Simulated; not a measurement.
Here is a calculation.

Contents of input.yaml:

```yaml
crystal:
  lattice:
    - [3.593, 0.0, 0.0]
    - [0.0, 3.593, 0.0]
    - [0.0, 0.0, 3.593]
  atoms:
    - { symbol: Ni, position: [0.5, 0.5, 0.0], spin: 1.0 }
    - { symbol: Ni, position: [0.5, 0.0, 0.5], spin: 1.0 }
    - { symbol: Ni, position: [0.0, 0.5, 0.5], spin: 1.0 }
    - { symbol: Mn, position: [0.0, 0.0, 0.0], spin: 4.0 }
hamiltonian:
  xc: pbesol
  pseudopotentials: { kind: paw }
magnetization:
  spin_polarized: true
kpoints:
  mp_grid: { grid: [7, 7, 7] }
scf:
  occupations: { method: fermi_dirac, width: 0.05 }
output:
  forces: true
  stress: true
  eigenvalues: true
  write_density: true
  write_potential: true
  elf: true
  volumetric_format: npy
relax:
  f_tol: 0.01
  max_steps: 40
  cell: { stress_tol: 0.05, p_target: 10.0 }
```

Potentials or basis: built-in PAW.

Launch:

```bash
$ dft run input.yaml --threads 2 --pin off --max-ram 5632MiB --backend cpu --events-out ev --progress --plain --runs-dir out
```

**Question.** Predict the site moments.

**Answer.** Ni +0.50; Mn +2.83 μB.

**Question.** What does it give for the band gap on the k mesh?

**Answer.** None (metal or under the smearing width).

Final structure:
```xyz
4
Lattice="3.4534 0.0000 0.0000 0.0000 3.4534 0.0000 0.0000 0.0000 3.4534" Properties=species:S:1:pos:R:3 pbc="T T T"
Ni    1.7267    1.7267    0.0000
Ni    1.7267    0.0000    1.7267
Ni    0.0000    1.7267    1.7267
Mn    0.0000    0.0000    0.0000
```

Cost: the PBEsol cell relaxation behind this (4 atoms in its input) took 29 s on 2 threads of Arm Neoverse V2, with a peak memory of 0.38 GiB. The host was shared, so the time is rough. The program was a development build.
